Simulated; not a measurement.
# Quadrupolar parameters in RuSe2

The cell is a computed structure from the Materials Project (it need not be an observed phase), atoms as given.

Space group Pa-3 (No. 205); a = 5.9716 Å.

```
site  Wyckoff  site symmetry       x       y       z
  Ru       4a           .-3.  0.0000  0.5000  0.5000
  Se       8c            .3.  0.3806  0.1194  0.8806
```

One atom of each set is listed.

Level of theory: DFT, r2SCAN, plane waves and PAW, scalar-relativistic, collinear spin, 500 eV cutoff, Γ-centred 5×5×5 k-points, Fermi–Dirac smearing 0.02 eV. Start moments as typed (μB): 2 on each Ru, none on the rest.

V_zz is the principal component of the electric field gradient with the largest magnitude, η = (V_xx − V_yy)/V_zz and C_Q = eQV_zz/h.

101Ru: I = 5/2, Q = 457.0 mb. Q values from Pyykkö, Mol. Phys. 116, 1328 (2018).

| site | atoms | first shell | V_zz (10²¹ V/m²) | η | C_Q (MHz) |
| --- | --- | --- | --- | --- | --- |
| Ru | 4 | 6 Se at 2.49 Å | -5.64 | 0.00 | -62.3 |
| Se | 8 | 1 Se at 2.47 Å, 3 Ru at 2.49 Å | 29.2 | 0.00 | – |

An axis of threefold or higher order runs through Ru and Se, so V_zz lies along it and η is zero. The structure holds Se–Se bonds (2.47 Å).

Se has no stable isotope with a ground-state quadrupole moment in the table, so no C_Q is given.

The program didn't check the stability of this electronic state in full, so a lower one may lie near. Without spin–orbit coupling (the program notes it for Ru) the gradients can shift by some per cent, and by up to a factor of two, as the program warns. With these PAW files V_zz is typically within 2 to 3 % of all-electron values, but misses above 10 % occur on Ru. The start moments die out, and the run ends without spin.

The run behind this (12 atoms in its input) took 2.9 min of wall time on one thread of Arm Neoverse V1. Launch command: `dft run input.yaml --threads 1 --pin off --max-ram 3072MiB --backend cpu --events-out ev --progress --plain --runs-dir out`. The host was shared, so the time is rough. The program was a development build.
